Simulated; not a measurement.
Here is a calculation.

The input input.yaml:

```yaml
crystal:
  lattice:
    - [2.074, -5.74, 0.0]
    - [2.074, 5.74, 0.0]
    - [0.0, 0.0, 4.177]
  atoms:
    - { symbol: Sn, position: [0.12, 0.88, 0.75] }
    - { symbol: Sn, position: [0.88, 0.12, 0.25] }
    - { symbol: S, position: [0.349, 0.651, 0.75] }
    - { symbol: S, position: [0.651, 0.349, 0.25] }
hamiltonian:
  xc:
    exchange: hjs_pbesol
    correlation: pbesol
    exx: { coeff: 0.25, omega: 0.207 }
  pseudopotentials: { kind: paw }
kpoints:
  mp_grid: { grid: [4, 4, 4] }
  band_path:
    path:
      - [[0.0, 0.0, 0.0], [0.2826387658, 0.2826387658, 0.0], [0.0, 0.5, 0.0], [0.0, 0.5, 0.5], [0.2826387658, 0.2826387658, 0.5], [0.0, 0.0, 0.5], [0.0, 0.0, 0.0], [-0.5, 0.5, 0.0], [-0.2826387658, 0.7173612342, 0.0], [-0.2826387658, 0.7173612342, 0.5], [-0.5, 0.5, 0.5], [-0.5, 0.5, 0.0]]
      - [[0.0, 0.0, 0.5], [-0.5, 0.5, 0.5]]
    npoints: 4
scf:
  occupations: { method: fermi_dirac, width: 0.05 }
  n_extra_bands: 10
output:
  forces: true
  stress: true
  eigenvalues: true
  fatbands: false
  write_density: true
  write_potential: true
  elf: true
  volumetric_format: npy
```

Potentials or basis: built-in PAW.

Launch:

```sh
$ dft run input.yaml --threads 2 --pin off --max-ram 5632MiB --backend cpu --events-out ev --progress --plain --runs-dir out
```

What does it give for the band gap along the path?

1.02 eV, indirect (least direct gap 1.58 eV).

What does it give for the pressure?

-4.9 GPa.

What does it give for the band gap on the k mesh?

1.21 eV, indirect (least direct gap 1.76 eV).

Levels at the corners of the path, in eV from the valence-band top:
```csv
point,band 16,band 17,band 18,band 19,band 20,band 21,band 22,band 23,band 24,band 25
Γ,-3.97,-3.51,-2.56,-2.05,-0.69,4.33,4.58,4.70,5.07,5.94
X,-2.33,-2.16,-2.13,-1.44,0.00,1.68,1.68,2.46,2.97,3.78
S,-3.11,-2.32,-2.10,-0.93,-0.18,1.86,1.90,1.96,3.38,3.98
R,-5.47,-4.20,-4.20,-2.02,-2.02,3.11,3.11,5.19,5.19,7.43
A,-5.66,-3.50,-3.50,-2.10,-2.10,2.99,2.99,5.36,5.36,6.74
Z,-4.03,-2.16,-2.16,-0.48,-0.48,1.65,1.65,2.49,2.49,6.06
Γ,-3.97,-3.51,-2.56,-2.05,-0.69,4.33,4.58,4.70,5.07,5.94
Y,-3.56,-2.60,-2.20,-2.03,-0.80,1.02,3.98,4.47,5.00,5.55
X1,-2.33,-2.16,-2.13,-1.44,0.00,1.68,1.68,2.46,2.97,3.78
A1,-5.66,-3.50,-3.50,-2.10,-2.10,2.99,2.99,5.36,5.36,6.74
T,-2.28,-2.06,-2.06,-1.14,-1.14,2.34,2.34,3.09,3.09,3.79
Y,-3.56,-2.60,-2.20,-2.03,-0.80,1.02,3.98,4.47,5.00,5.55
Z,-4.03,-2.16,-2.16,-0.48,-0.48,1.65,1.65,2.49,2.49,6.06
T,-2.28,-2.06,-2.06,-1.14,-1.14,2.34,2.34,3.09,3.09,3.79
```

Caveat: the k mesh misses the band edges, so the gap on the mesh is wider than the one along the path; spin-orbit coupling is left out, which moves the levels of the heavy elements; the cell was measured hot, at 905 K; the PAW data sets come from PBE, with cores solved anew for the run's functional, which leaves a small shift of forces and pressure; the thresholds are loose for stress.

The HSEsol band structure behind this (4 atoms in its input) took 16 min of wall time on 2 threads of Intel Xeon at 2.5 GHz (Skylake/Cascade Lake), with a peak memory of 1.8 GiB. The host was shared with other jobs. The program was a development build.
